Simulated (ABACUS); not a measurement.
Li2O:

```
CELL_PARAMETERS angstrom
0.00000 2.32685 2.32685
2.32685 0.00000 2.32685
2.32685 2.32685 0.00000
ATOMIC_POSITIONS crystal
O 0.00000 0.00000 0.00000
Li 0.25000 0.25000 0.25000
Li 0.75000 0.75000 0.75000
```

The cell comes from a database or a generator and needn't be the stable form of this composition.

```yaml
Program: ABACUS 3.10.1
Task: single point
Functional: PBE
Potentials_or_basis: PseudoDojo NC SR 0.4.1 PBE standard
Cutoff: 1143 eV
Density_cutoff: 4572 eV
Basis: plane waves
k_mesh: 10 × 10 × 10
Occupations: fermi-dirac, width 0.05 eV
Spin: no spin polarisation
```

On this cell: pressure -1.6 GPa; largest force zero by symmetry; band gap on the k mesh 4.96 eV, indirect (least direct gap 5.12 eV).

The same run follows on a disturbed copy (atoms moved at random, drawn with an rms of 0.05 Å):

```
CELL_PARAMETERS angstrom
0.00000 2.32685 2.32685
2.32685 0.00000 2.32685
2.32685 2.32685 0.00000
ATOMIC_POSITIONS crystal
O 0.98517 0.00708 0.01581
Li 0.25708 0.23474 0.27505
Li 0.75130 0.73998 0.75352
```

Task: What does the disturbed cell give?

Result: The energy moves by +6.2 meV/atom; pressure -1.3 GPa; largest force 0.305 eV/Å; band gap on the k mesh 4.89 eV, indirect (least direct gap 5.05 eV).

Forces in eV/Å, atoms in the order of the input:
```
O   -0.226  0.187  0.007
Li  -0.012 -0.304 -0.019
Li   0.238  0.117  0.012
```

Stress tensor (GPa, compression positive):
```
-1.35 -0.22  0.07
-0.22 -1.20  0.04
 0.07  0.04 -1.33
```

A k mesh can miss the band edges.

Timing: of two timed runs behind this (PBE single point; inputs of 3 atoms), the shorter took 11 s of wall time and the longer 1.7 min, on 4 MPI ranks of Intel Xeon Platinum 8175M (Skylake/Cascade Lake). Launch command: `OMP_NUM_THREADS=1 mpirun -np 4 abacus > log`. The hosts were shared, so the times are rough.
